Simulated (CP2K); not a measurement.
The system is HgSe.

```
Hg Se
1.0
     4.10774    0.00000    0.00000
     2.05387    3.55741    0.00000
     2.05387    1.18580    3.35396
Hg Se
1 1
Direct
  0.00000 0.00000 0.00000
  0.50000 0.50000 0.50000
```

Measurements of this composition are mostly on another form, of space group No. 216.

- Program: CP2K 2026.2
- Task: single point
- Functional: PBE
- Potentials or basis: POTENTIAL_UZH Hg GTH-PBE-q12, Se GTH-PBE-q6; TZVP-MOLOPT-PBE-GTH basis
- Density cutoff: 6123 eV
- k mesh: 8 × 8 × 8
- Occupations: fermi-dirac, width 0.05 eV
- Spin: no spin polarisation

On this cell: pressure 0.2 GPa; largest force zero by symmetry; band gap on the k mesh none (metal or under the smearing width).

The same run follows on a disturbed copy (atoms moved at random, drawn with an rms of 0.05 Å):

```
Hg Se
1.0
     4.10774    0.00000    0.00000
     2.05387    3.55741    0.00000
     2.05387    1.18580    3.35396
Hg Se
1 1
Direct
  0.98724 0.00593 0.01160
  0.49772 0.49541 0.51240
```

Problem. What changes?

Solution. The energy (extrapolated to zero smearing) moves by +0.8 meV/atom; pressure 0.2 GPa; largest force 0.071 eV/Å; band gap on the k mesh none (metal or under the smearing width).

Forces in eV/Å, atoms in the order of the input:
```
Hg   0.038 -0.060  0.005
Se  -0.038  0.060 -0.005
```

Caveats: the basis of atomic orbitals isn't converged, which shifts pressures, moduli and gaps.

Of two timed runs behind this (PBE single point; inputs of 2 atoms), the shorter took 36 s of wall time and the longer 46 s, on one thread of Intel Xeon 6975P-C (Granite Rapids). Launch command: `OMP_NUM_THREADS=1 cp2k.psmp -i hgse_scf.inp -o hgse_scf.out`. The hosts were shared with other jobs, which can slow a run.
